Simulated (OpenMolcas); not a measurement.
# One shape, several levels: triplet C3H6O

Wanted: a comparison of 6 runs (UHF/cc-pVDZ, UB3LYP/cc-pVDZ, UBLYP/cc-pVDZ, UPBE/cc-pVDZ, USVWN5/cc-pVDZ, ROCCSD(T)/cc-pVDZ) of triplet C3H6O. 

Program for the calculation: OpenMolcas 26.06.

**Experimental background.**

Propanal, $\mathrm{C_3H_6O}$: measurements on the syn conformer, with gauche for comparison

Millimetre and submillimetre spectroscopy of commercial propanal vapour at about 2 Pa gives the rotational constants of both conformers. For syn, the lower in energy, the vibrational ground state has $A = 16669.62642 \pm 0.00015$, $B = 5893.503711 \pm 0.000049$ and $C = 4598.982111 \pm 0.000048$ MHz, in Watson's A reduction and with one-standard-deviation uncertainties [1]. For gauche, the constants are $A = 26250.664 \pm 0.015$, $B = 4314.9205 \pm 0.0012$ and $C = 4148.0185 \pm 0.0012$ MHz; these are means over the two ground-state substates, fitted in the S reduction [1]. Zero-point motion separates all these constants from those of a static equilibrium geometry by far more than the fit uncertainties, typically by something of the order of 1%.

Stark-effect measurements, quoted from earlier work, give syn dipole components of 1.71 D along the $a$ axis and 1.85 D along $b$; the $c$ component vanishes by the $C_S$ symmetry [1]. The $a$ component of gauche, also an earlier result, is $2.645 \pm 0.005$ D [1]. Each component refers to the principal axes of its own conformer, so the two $a$ values are not rival measurements of one quantity.

Far-infrared spectroscopy, again earlier work, places the first excited aldehyde torsion of syn $135.1\ \mathrm{cm^{-1}}$ above the ground state, and the first excited methyl torsion at $219.9\ \mathrm{cm^{-1}}$ [1]. The methyl-torsion assignments of syn and gauche were interchanged between one earlier study and another [1].

Reflection-absorption infrared spectroscopy of propanal ice exposed to hydrogen atoms at 10 K, followed through an annealing series, shows a band at $860\ \mathrm{cm^{-1}}$ assigned to the $\mathrm{CH_3}$ rocking mode of propanal [2]. This value belongs to the condensed phase, not to the free molecule.

Sources

[1] "Millimeter and Submillimeter Wave Spectroscopy of Propanal" (2017, arXiv:1707.02148)
[2] "Formation of interstellar propanal and 1-propanol ice: a pathway involving solid-state CO hydrogenation" (2019, arXiv:1905.07801)

The runs below aren't set against these values.

## (1) The structure to begin with

C3H6O has 10 atoms, charge 0, and is taken as a triplet. As SMILES of the parent species, `CCC=O`. Geometry: relaxed at PBE0-D4/def2-TZVP. That shape belongs to the parent species and isn't relaxed for this state.

Bond lengths: C1–C2 1.524 Å, C2–C3 1.499 Å, C3–O4 1.200 Å, C1–H5 1.091 Å, C1–H6 1.093 Å, C1–H7 1.092 Å, C2–H8 1.091 Å, C2–H9 1.098 Å, C3–H10 1.115 Å. Some angles: C1–C2–C3 111.5°, C2–C3–O4 125.2°, C1–C2–H8 112.1°, C1–C2–H9 109.4°, C3–C2–H8 108.7°, C3–C2–H9 106.9°, C2–C1–H5 110.8°, C2–C1–H6 111.3°, C2–C1–H7 111.1°, C2–C3–H10 114.5°.

## (2) A single-point energy at UHF/cc-pVDZ (run 1)

job.inp

```
* C3H6O Hartree-Fock

&gateway
 baslib=$CurrDir
 basisset
 C.cc-pVDZ....
 C1 -0.707700 0.551310 0.734520 angstrom
 C2 0.009990 -0.611320 0.059310 angstrom
 C3 0.904630 -0.138160 -1.046290 angstrom
 End of Basis
 basisset
 O.cc-pVDZ....
 O4 0.876860 -0.536860 -2.177460 angstrom
 End of Basis
 basisset
 H.cc-pVDZ....
 H5 -1.291210 0.203260 1.587990 angstrom
 H6 0.002580 1.297550 1.100060 angstrom
 H7 -1.389300 1.048470 0.041120 angstrom
 H8 -0.687970 -1.346680 -0.344940 angstrom
 H9 0.650120 -1.119310 0.792320 angstrom
 H10 1.632020 0.651720 -0.746620 angstrom
 End of Basis

&seward

&scf
 uhf
 spin=3
 thresholds=1e-10 1e-07 1e-07 1e-05
 prorbitals=1 1
```

The basis set cc-pVDZ is read from a file made from the Basis Set Exchange's data (not shown).

Run with:

```sh
export MOLCAS_MEM=1860
pymolcas job.inp > job.log
```

Log:

```text
--- Start Module: gateway ---
[...]
--- Stop Module: gateway /rc=_RC_ALL_IS_WELL_ ---
--- Start Module: seward ---
[...]
      Basis functions           86
--- Stop Module: seward /rc=_RC_ALL_IS_WELL_ ---
[...]
--- Start Module: scf ---
[...]
       Convergence after  26 Iterations
[...]
::    Total SCF energy                               -191.8556258754
[...]
      Total spin, S                                     1.0054172460
[...]
      Total electronic charge=   32.000000
      Total            charge=   -0.000000
[...]
      Dipole Moment (debye):
      Origin of the operator (angstrom)=    0.2656   -0.1762   -0.6101
                   X= -1.4800E-01               Y=  3.2206E-01               Z=  1.2711E+00           Total=  1.3196E+00
      Quadrupole Moment (debye*angstrom):
[...]
--- Stop Module: scf /rc=_RC_ALL_IS_WELL_ ---
[...]
```

Wall time 8.7 s (1 thread of Arm Neoverse V2, shared host); peak memory 0.47 GiB.

## (3) A single-point energy at UB3LYP/cc-pVDZ (run 2)

input.xyz

```xyz
10

C     -0.707700     0.551310     0.734520
C      0.009990    -0.611320     0.059310
C      0.904630    -0.138160    -1.046290
O      0.876860    -0.536860    -2.177460
H     -1.291210     0.203260     1.587990
H      0.002580     1.297550     1.100060
H     -1.389300     1.048470     0.041120
H     -0.687970    -1.346680    -0.344940
H      0.650120    -1.119310     0.792320
H      1.632020     0.651720    -0.746620
```

run.input

```
* C3H6O Kohn-Sham DFT

&gateway
  baslib
  $CurrDir
  coord
  input.xyz
  basis
  cc-pVDZ
  group
  NoSym

&seward
  gridinput
  Grid=UltraFine
  End of Grid

&scf
  uhf
  spin
  3
  ksdft
  B3LYP
  thresholds
  1e-10 1e-07 1e-07 1e-05
  prorbitals
  1 2
```

The basis set cc-pVDZ is read from a file made from the Basis Set Exchange's data (not shown).

Run with:

```sh
export MOLCAS_MEM=1860
pymolcas run.input > run.log
```

Log:

```text
--- Start Module: gateway ---
[...]
--- Stop Module: gateway /rc=_RC_ALL_IS_WELL_ ---
--- Start Module: seward ---
[...]
      Basis functions           86
--- Stop Module: seward /rc=_RC_ALL_IS_WELL_ ---
[...]
--- Start Module: scf ---
[...]
       Convergence after  20 Iterations
[...]
::    Total KS-DFT energy                            -193.0157778151
[...]
      Total spin, S                                     1.0016892084
[...]
      Total electronic charge=   32.000000
      Total            charge=   -0.000000
[...]
      Dipole Moment (debye):
      Origin of the operator (angstrom)=    0.2656   -0.1762   -0.6101
                   X= -1.8650E-01               Y=  3.5816E-01               Z=  1.5075E+00           Total=  1.5606E+00
      Quadrupole Moment (debye*angstrom):
[...]
--- Stop Module: scf /rc=_RC_ALL_IS_WELL_ ---
[...]
```

Run time: 78 s. Hardware: 1 thread of Arm Neoverse V2, shared host; peak memory 0.47 GiB.

Runs 3 to 4 aren't shown in full; the table further down has their settings and results.

## (4) The energy at USVWN5/cc-pVDZ (run 5)

job.input

```
>>> EXPORT MOLCAS_PRINT=2

&GATEWAY
  BasLib
  $CurrDir
  Coord
  10
  angstrom
  C       -0.707700       0.551310       0.734520
  C        0.009990      -0.611320       0.059310
  C        0.904630      -0.138160      -1.046290
  O        0.876860      -0.536860      -2.177460
  H       -1.291210       0.203260       1.587990
  H        0.002580       1.297550       1.100060
  H       -1.389300       1.048470       0.041120
  H       -0.687970      -1.346680      -0.344940
  H        0.650120      -1.119310       0.792320
  H        1.632020       0.651720      -0.746620
  Basis
  cc-pVDZ
  Group
  NoSym

&SEWARD
  GridInput
  Grid=UltraFine
  End of Grid

&SCF
  UHF
  Spin
  3
  KSDFT
  SVWN5
  Thresholds
  1e-10 1e-07 1e-07 1e-05
  PrOrbitals
  1 1
```

The basis set cc-pVDZ is read from a file made from the Basis Set Exchange's data (not shown).

Run with:

```sh
export MOLCAS_MEM=1860
pymolcas job.input > job.log
```

Log:

```text
--- Start Module: gateway ---
[...]
--- Stop Module: gateway /rc=_RC_ALL_IS_WELL_ ---
--- Start Module: seward ---
[...]
      Basis functions           86
--- Stop Module: seward /rc=_RC_ALL_IS_WELL_ ---
[...]
--- Start Module: scf ---
[...]
       Convergence after  22 Iterations
[...]
::    Total KS-DFT energy                            -191.3488697976
[...]
      Total spin, S                                     1.0006317326
[...]
      Total electronic charge=   32.000000
      Total            charge=   -0.000000
[...]
      Dipole Moment (debye):
      Origin of the operator (angstrom)=    0.2656   -0.1762   -0.6101
                   X= -2.2148E-01               Y=  3.9832E-01               Z=  1.6970E+00           Total=  1.7571E+00
      Quadrupole Moment (debye*angstrom):
[...]
--- Stop Module: scf /rc=_RC_ALL_IS_WELL_ ---
[...]
```

Wall time 45 s (1 thread of Arm Neoverse V2, shared host); peak memory 0.47 GiB.

## (5) The energy at ROCCSD(T)/cc-pVDZ (run 6)

job.inp

```
* C3H6O CCSD(T)

&GATEWAY
  BasLib
  $CurrDir
  Coord
  10
  angstrom
  C       -0.707700       0.551310       0.734520
  C        0.009990      -0.611320       0.059310
  C        0.904630      -0.138160      -1.046290
  O        0.876860      -0.536860      -2.177460
  H       -1.291210       0.203260       1.587990
  H        0.002580       1.297550       1.100060
  H       -1.389300       1.048470       0.041120
  H       -0.687970      -1.346680      -0.344940
  H        0.650120      -1.119310       0.792320
  H        1.632020       0.651720      -0.746620
  Basis
  cc-pVDZ
  Group
  NoSym

&SEWARD

&SCF
  UHF
  Spin
  3
  Thresholds
  1e-10 1e-07 1e-07 1e-05
  PrOrbitals
  1 1

&RASSCF
  FileOrb
  $Project.UnaOrb
  Spin
  3
  Nactel
  2 0 0
  Inactive
  15
  Ras2
  2
  OutOrbitals
  Canonical
  OrbListing
  NoCore

&MOTRA
  JobIph
  Frozen
  4

&CCSDT
  CCT
  Triples
  3
  Iterations
  80
  Accuracy
  1e-08
  Extrapolation
  5 4
```

The basis set cc-pVDZ is read from a file made from the Basis Set Exchange's data (not shown).

Run with:

```sh
export MOLCAS_MEM=1860
pymolcas job.inp > job.log
```

Log:

```text
--- Start Module: gateway ---
[...]
--- Stop Module: gateway /rc=_RC_ALL_IS_WELL_ ---
[...]
      Basis functions           86
[...]
       Convergence after  26 Iterations
[...]
::    Total SCF energy                               -191.8556258754
[...]
      Total spin, S                                     1.0054172460
[...]
      Number of active orbitals                  2
[...]
      Spin quantum number                      1.0
[...]
      Active orbitals                            2
[...]
      Number of CSFs                             1
[...]
      Number of root(s) required                 1
[...]
      Convergence after  9 iterations
[...]
      printout of CI-coefficients larger than  0.05 for root  1
      energy=    -191.846262
      conf/sym  11     Coeff  Weight
             1  uu   1.00000 1.00000
      Natural orbitals and occupation numbers for root  1
      sym 1:   1.000000   1.000000
      ************************************************************************************************************************
      *                                                    Final results                                                     *
[...]
::    RASSCF root number  1 Total energy:   -191.84626171
[...]
      Total electronic charge=   32.000000
      Total            charge=   -0.000000
[...]
      Dipole Moment (debye):
      Origin of the operator (angstrom)=    0.2656   -0.1762   -0.6101
                   X= -1.4056E-01               Y=  3.2188E-01               Z=  1.2649E+00           Total=  1.3128E+00
      Quadrupole Moment (debye*angstrom):
[...]
--- Start Module: motra ---
[...]
      *** WARNING: Default frozen orbitals is overwritten by user input.
      *** Default values:   4
[...]
--- Stop Module: motra /rc=_RC_ALL_IS_WELL_ ---
[...]
--- Start Module: ccsdt ---
[...]
      Convergence after                    22  Iterations
      Total energy (diff) :    -192.46119997      -0.00000000
[...]
 METHOD                       : CCSD+T(CCSD)+<T3(1)WT1>+<T3(1)UT2> = CCSD(T)
[...]
       CCSD     =      -192.4611999703308
[...]
--- Stop Module: ccsdt /rc=_RC_ALL_IS_WELL_ ---
[...]
```

Wall time 93 s (1 thread of Arm Neoverse V2, shared host); peak memory 0.47 GiB.

## (6) The series

```csv
run,level,integration grid,frozen core orbitals,energy (Eh),dipole moment (D),HOMO energy (eV),⟨S²⟩,wall time
1,UHF/cc-pVDZ,–,–,-191.855626,1.32,-7.23,2.016,8.7 s
2,UB3LYP/cc-pVDZ,UltraFine,–,-193.015778,1.56,-3.13,2.005,78 s
3,UBLYP/cc-pVDZ,UltraFine,–,-192.927950,1.57,-1.78,2.003,95 s
4,UPBE/cc-pVDZ,UltraFine,–,-192.769259,1.61,-1.92,2.003,85 s
5,USVWN5/cc-pVDZ,UltraFine,–,-191.348870,1.76,-1.95,2.002,45 s
6,ROCCSD(T)/cc-pVDZ,–,4,-192.478151,–,–,–,93 s
```

## (7) Results

| quantity | value |
| --- | --- |
| run 6: total energy | -192.47815 Eh |
| run 6: (T) correction | -16.95 mEh |

In words: Over runs 1, 2, 3, 4, 5 the dipole moment (its size) runs from 1.32 D (UHF/cc-pVDZ) to 1.76 D (USVWN5/cc-pVDZ). Totals of different functionals can't be ranked against each other. All runs together took 6.7 min, the longest 95 s.
